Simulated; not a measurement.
Wanted: the native input for a run.

| Item | Value |
| --- | --- |
| Task | electric field gradients |
| Functional | BPBE |
| Potentials or basis | JTH PAW |
| Cutoff | 1230 eV (not typed: the program's choice for these potentials) |
| k mesh | 8 × 8 × 9 |
| Occupations | methfessel-paxton, width 0.1 eV |
| Spin | non-collinear spin, ferromagnetic start |
| Starting moments | [[1.0, 0.0, 0.0], [0.0, 0.0, 0.0], [0.0, 0.0, 0.0]] μB |

TiH2:

```
CELL_PARAMETERS angstrom
-1.59803 1.61903 2.10445
1.63137 -1.62056 2.13054
1.56881 1.59135 -2.10559
ATOMIC_POSITIONS crystal
Ti 0.00000 0.00000 0.00000
H 0.25000 0.75000 0.50000
H 0.75000 0.25000 0.50000
```

The cell isn't the ideal one: cell strained at random at fixed volume.

These files were run (other wordings do the same):

input.yaml

```yaml
crystal:
  lattice:
    - [-1.598028, 1.619033, 2.104446]
    - [1.63137, -1.620564, 2.130541]
    - [1.568812, 1.591348, -2.105591]
  atoms:
    - { symbol: Ti, position: [0.0, 0.0, 0.0], spin: 1.0, spin_axis: [1.0, 0.0, 0.0] }
    - { symbol: H, position: [0.25, 0.75, 0.5] }
    - { symbol: H, position: [0.75, 0.25, 0.5] }
hamiltonian:
  xc: { exchange: b88, correlation: pbe }
  pseudopotentials: { kind: paw, source: jth }
magnetization:
  noncollinear: true
  spin_orbit: false
kpoints:
  mp_grid: { grid: [8, 8, 9] }
scf:
  occupations: { method: methfessel_paxton, width: 0.1 }
output:
  forces: true
  stress: true
  eigenvalues: true
  efg: {}
```

Potentials or basis: JTH PAW.

Run with:

```bash
$ dft run input.yaml --threads 2 --pin off --max-ram 5120MiB --backend cpu --events-out ev --progress --plain --runs-dir out
```

It gave:

The pressure is -1.0 GPa and the largest force is 0.059 eV/Å. The band gap on the k mesh is none (metal or under the smearing width) and the net moment is 0.00 μB per cell. The absolute moment is 0.00 μB per cell.

Caveat: the starting moments weren't kept.

Wall time 56 s on 2 threads of Arm Neoverse V2 (shared host), peak memory 1.6 GiB.
